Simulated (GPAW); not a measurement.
Runs of GPAW 26.7.0 on Cd. The structure is hexagonal, space group P6_3/mmc (No. 194). The conventional cell has a = 2.979 Å, b = 2.979 Å, c = 5.618 Å, α = 90.00°, β = 90.00°, γ = 120.00°. Around Cd (site symmetry -6m2) lie 12 Cd at 2.98 to 3.29 Å. 

```csv
task,level,potentials or basis,cell,k mesh,band path,band points,optimizer,fmax,max steps,gap on the mesh (eV),pressure (GPa)
band structure,LDA,"PAW data sets generated in the run's folder for this functional, pw",as given,7 × 7 × 4,"GMKGALHA,LM,KH",100,-,-,-,-,-5.2
relaxation of cell and atoms,PBE+D3,"GPAW PAW data sets (gpaw-data 1.2.1), pw",relaxed to 1 GPa,7 × 7 × 4,-,-,BFGS,0.02 eV/Å,100,none,0.9
single point,PBE,"GPAW PAW data sets (gpaw-data 1.2.1), pw",as given,10 × 10 × 5,-,-,-,-,-,none,(a)
relaxation of cell and atoms,PBE+D4,"GPAW PAW data sets (gpaw-data 1.2.1), pw",relaxed,7 × 7 × 4,-,-,BFGS,0.05 eV/Å,40,none,0.2
```

Alike in all rows: no spin polarisation; cutoff (eV) 600; smearing fermi-dirac 0.05 eV.

Estimate the missing entries.

(a) 2.3.

Caveats: the real-space grid changes only in steps as the cell moves (some runs); pairwise dispersion overbinds metals, which lowers pressure and volume (some runs).

A k mesh can miss the band edges, and the runs leave out spin-orbit coupling on Cd.

A gap of «none» marks a metal or a gap under the smearing width.

Wall-clock times with 2 atoms in the input: PBE single point, 37 s; PBE+D4 cell relaxation, 44 s; LDA band structure, 52 s; PBE+D3 cell relaxation, 59 s. They ran on one thread of Arm Neoverse V2 or Intel Xeon Platinum 8259CL (Skylake/Cascade Lake). Each time covers all that its run computed. The hosts were shared, so the times are rough.
